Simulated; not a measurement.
**GaIr: strain energy, fitted**

GaIr, Pm-3m, a = 3.020 Å. The structure is a COD entry; whether it is the stable form wasn't checked. The program: PBEsol, PAW, 420 eV, Γ-centred 18×18×18 mesh on 2 atoms, Gaussian smearing 0.10 eV; no spin polarisation. Series: biaxial strain in the a-b plane, c and atoms relaxed; x is the strain in per cent. y is the free energy over the unstrained cell, V0 = 13.765 Å³/atom.

| x (%) | y (meV/atom) |
| --- | --- |
| -3.0 | ? |
| -2.0 | 1.30 |
| -1.0 | 0.61 |
| 0.0 | 0.00 |
| 1.0 | 2.41 |
| 2.0 | 10.05 |
| 3.0 | 22.80 |

Q: Fit y = c2 x² + c3 x³ to the other rows, turn c2 into a modulus, and predict the missing energy.

A: Least squares on the rows shown. y = 1.2790 x² + 0.43843 x³. In eV per unit strain² c2 is 12.79; M is the biaxial modulus (E = M V0 ε²): 12.79 × 160.2 / (13.765) = 149 GPa. With a term in x⁴ added, the coefficient of x² becomes 1.803, 41 % more, which shows how far this figure hangs on the form. At x = -3.0 the fit asked for gives -0.33 meV/atom. The run gave 3.12 meV/atom, so the fit is 3.45 meV/atom too low, 15 % of the span of the series, against an rms of 0.77 meV/atom on the fitted rows. The row lies outside the fitted range. With a term in x⁴ added, a fit to the same known rows predicts -6.71 meV/atom, further off still.

Spin–orbit coupling is left out, which can shift energies with elements as heavy as these.

Wall-clock times with 2 atoms in the input, where recorded: PBEsol single point, 4.9 s on one thread of Arm Neoverse V2; PBEsol cell relaxation (6 runs), 40 to 45 s each on one thread of Intel Xeon 6975P-C (Granite Rapids). This isn't a like-for-like benchmark. The hosts were shared, so the times are rough. The program was a development build.
